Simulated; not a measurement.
A relaxation computed with an electronic-structure code, from input to last step.

```yaml
crystal:
  lattice:
    - [7.561176388, 1.0e-10, 0.0]
    - [-3.7805881941, 6.5481708345, 0.0]
    - [0.0, 0.0, 5.9307363766]
  atoms:
    - { symbol: Pt, position: [0.5, 0.5, 0.0] }
    - { symbol: Pt, position: [0.5, 0.0, 0.0] }
    - { symbol: Pt, position: [0.0, 0.5, 0.0] }
    - { symbol: Pt, position: [0.0, 0.0, 0.0] }
    - { symbol: Se, position: [0.1496071018, 0.3248035509, 0.2197369518] }
    - { symbol: Se, position: [0.1666666667, 0.8333333333, 0.2335625938] }
    - { symbol: Se, position: [0.6751964491, 0.3248035509, 0.2197369518] }
    - { symbol: Se, position: [0.6751964491, 0.8503928982, 0.2197369518] }
    - { symbol: Se, position: [0.3248035509, 0.1496071018, 0.7802630482] }
    - { symbol: Se, position: [0.3248035509, 0.6751964491, 0.7802630482] }
    - { symbol: Se, position: [0.8333333333, 0.1666666667, 0.7664374062] }
    - { symbol: Se, position: [0.8503928982, 0.6751964491, 0.7802630482] }
    - { symbol: Ca, position: [0.5, 0.5, 0.5] }
basis:
  ecutwfc: 420
kpoints:
  mp_grid: { grid: [6, 6, 6] }
hamiltonian:
  xc: pbe
  dispersion: d3bj
scf:
  occupations: { method: gaussian, width: 0.1 }
output:
  forces: true
  stress: true
  eigenvalues: true
relax:
  adjacent_minimum: "off"
  f_tol: 0.025
  max_steps: 70
  cell: { stress_tol: 0.12 }
```

```bash
dft run input.yaml --threads 2 --pin off --max-ram 5120MiB --backend cpu --events-out ev --progress --plain --runs-dir out
```

Method: DFT PBE+D3(BJ), scalar-relativistic, plane waves, PAW.

Of 5 frames 5 are shown, positions in Å and forces in eV/Å; the SCF threshold varies from step to step. Steps run on the plane waves of an earlier cell, with a Pulay correction in the pressure. The basis is chosen afresh for the last frame, the zero of the energies, and can be on the way; energy and pressure step there, also at an unchanged geometry.

```xyz
13
Lattice="7.5612 0.0000 0.0000 -3.7806 6.5482 0.0000 0.0000 0.0000 5.9307" Properties=species:S:1:pos:R:3:forces:R:3 pbc="T T T" step=1 free_energy_over_end_meV_per_atom=0.94 pressure_GPa=-0.11
Pt    1.8903    3.2741    0.0000    0.0000    0.0000    0.0000
Pt    3.7806    0.0000    0.0000    0.0000    0.0000    0.0000
Pt   -1.8903    3.2741    0.0000    0.0000    0.0000    0.0000
Pt    0.0000    0.0000    0.0000    0.0000    0.0000    0.0000
Se   -0.0967    2.1269    1.3032    0.0490    0.0280   -0.0430
Se   -1.8903    5.4568    1.3852    0.0000    0.0000   -0.0110
Se    3.8773    2.1269    1.3032   -0.0490    0.0280   -0.0430
Se    1.8903    5.5685    1.3032    0.0000   -0.0560   -0.0430
Se    1.8903    0.9797    4.6275    0.0000    0.0560    0.0430
Se   -0.0967    4.4213    4.6275    0.0490   -0.0280    0.0430
Se    5.6709    1.0914    4.5455    0.0000    0.0000    0.0110
Se    3.8773    4.4213    4.6275   -0.0490   -0.0280    0.0430
Ca    1.8903    3.2741    2.9654    0.0000    0.0000    0.0000
13
Lattice="7.5455 0.0000 0.0000 -3.7728 6.5346 0.0000 0.0000 0.0000 5.9949" Properties=species:S:1:pos:R:3:forces:R:3 pbc="T T T" step=2 free_energy_over_end_meV_per_atom=0.23 pressure_GPa=0.13
Pt    1.8864    3.2673    0.0000    0.0000    0.0000    0.0000
Pt    3.7728    0.0000    0.0000    0.0000    0.0000    0.0000
Pt   -1.8864    3.2673    0.0000    0.0000    0.0000    0.0000
Pt    0.0000    0.0000    0.0000    0.0000    0.0000    0.0000
Se   -0.0849    2.1292    1.2989    0.0180    0.0110    0.0360
Se   -1.8864    5.4455    1.3878    0.0000    0.0000   -0.0100
Se    3.8577    2.1292    1.2989   -0.0180    0.0110    0.0360
Se    1.8864    5.5435    1.2989    0.0000   -0.0210    0.0360
Se    1.8864    0.9911    4.6960    0.0000    0.0210   -0.0360
Se   -0.0849    4.4054    4.6960    0.0180   -0.0110   -0.0360
Se    5.6591    1.0891    4.6071    0.0000    0.0000    0.0100
Se    3.8577    4.4054    4.6960   -0.0180   -0.0110   -0.0360
Ca    1.8864    3.2673    2.9974    0.0000    0.0000    0.0000
13
Lattice="7.5272 0.0000 0.0000 -3.7636 6.5188 0.0000 0.0000 0.0000 6.0585" Properties=species:S:1:pos:R:3:forces:R:3 pbc="T T T" step=3 free_energy_over_end_meV_per_atom=0.07 pressure_GPa=-0.05
Pt    1.8818    3.2594    0.0000    0.0000    0.0000    0.0000
Pt    3.7636    0.0000    0.0000    0.0000    0.0000    0.0000
Pt   -1.8818    3.2594    0.0000    0.0000    0.0000    0.0000
Pt    0.0000    0.0000    0.0000    0.0000    0.0000    0.0000
Se   -0.0780    2.1279    1.3105   -0.0050   -0.0030   -0.0210
Se   -1.8818    5.4323    1.3899    0.0000    0.0000   -0.0480
Se    3.8416    2.1279    1.3105    0.0050   -0.0030   -0.0210
Se    1.8818    5.5224    1.3105    0.0000    0.0060   -0.0210
Se    1.8818    0.9964    4.7480    0.0000   -0.0060    0.0210
Se   -0.0780    4.3909    4.7480   -0.0050    0.0030    0.0210
Se    5.6454    1.0865    4.6686    0.0000    0.0000    0.0480
Se    3.8416    4.3909    4.7480    0.0050    0.0030    0.0210
Ca    1.8818    3.2594    3.0292    0.0000    0.0000    0.0000
13
Lattice="7.5318 0.0000 0.0000 -3.7659 6.5228 0.0000 0.0000 0.0000 6.0630" Properties=species:S:1:pos:R:3:forces:R:3 pbc="T T T" step=4 free_energy_over_end_meV_per_atom=0.05 pressure_GPa=0.01
Pt    1.8830    3.2614    0.0000    0.0000    0.0000    0.0000
Pt    3.7659    0.0000    0.0000    0.0000    0.0000    0.0000
Pt   -1.8830    3.2614    0.0000    0.0000    0.0000    0.0000
Pt    0.0000    0.0000    0.0000    0.0000    0.0000    0.0000
Se   -0.0777    2.1294    1.3080    0.0070    0.0040    0.0080
Se   -1.8830    5.4356    1.3791    0.0000    0.0000    0.0150
Se    3.8436    2.1294    1.3080   -0.0070    0.0040    0.0080
Se    1.8830    5.5253    1.3080    0.0000   -0.0080    0.0080
Se    1.8830    0.9975    4.7550    0.0000    0.0080   -0.0080
Se   -0.0777    4.3933    4.7550    0.0070   -0.0040   -0.0080
Se    5.6489    1.0871    4.6839    0.0000    0.0000   -0.0150
Se    3.8436    4.3933    4.7550   -0.0070   -0.0040   -0.0080
Ca    1.8830    3.2614    3.0315    0.0000    0.0000    0.0000
13
Lattice="7.5318 0.0000 0.0000 -3.7659 6.5228 0.0000 0.0000 0.0000 6.0630" Properties=species:S:1:pos:R:3:forces:R:3 pbc="T T T" step=5 free_energy_over_end_meV_per_atom=0.00 pressure_GPa=0.01
Pt    1.8830    3.2614    0.0000    0.0000    0.0000    0.0000
Pt    3.7659    0.0000    0.0000    0.0000    0.0000    0.0000
Pt   -1.8830    3.2614    0.0000    0.0000    0.0000    0.0000
Pt    0.0000    0.0000    0.0000    0.0000    0.0000    0.0000
Se   -0.0777    2.1294    1.3080    0.0070    0.0040    0.0080
Se   -1.8830    5.4356    1.3791    0.0000    0.0000    0.0150
Se    3.8436    2.1294    1.3080   -0.0070    0.0040    0.0080
Se    1.8830    5.5253    1.3080    0.0000   -0.0080    0.0080
Se    1.8830    0.9975    4.7550    0.0000    0.0080   -0.0080
Se   -0.0777    4.3933    4.7550    0.0070   -0.0040   -0.0080
Se    5.6489    1.0871    4.6839    0.0000    0.0000   -0.0150
Se    3.8436    4.3933    4.7550   -0.0070   -0.0040   -0.0080
Ca    1.8830    3.2614    3.0315    0.0000    0.0000    0.0000
```

Time: 2.1 min on 2 threads of Intel(R) Xeon(R) Platinum 8488C (Sapphire Rapids) (shared host), peak memory 1.4 GiB.

Spin–orbit coupling is left out, which can shift energies with elements as heavy as these.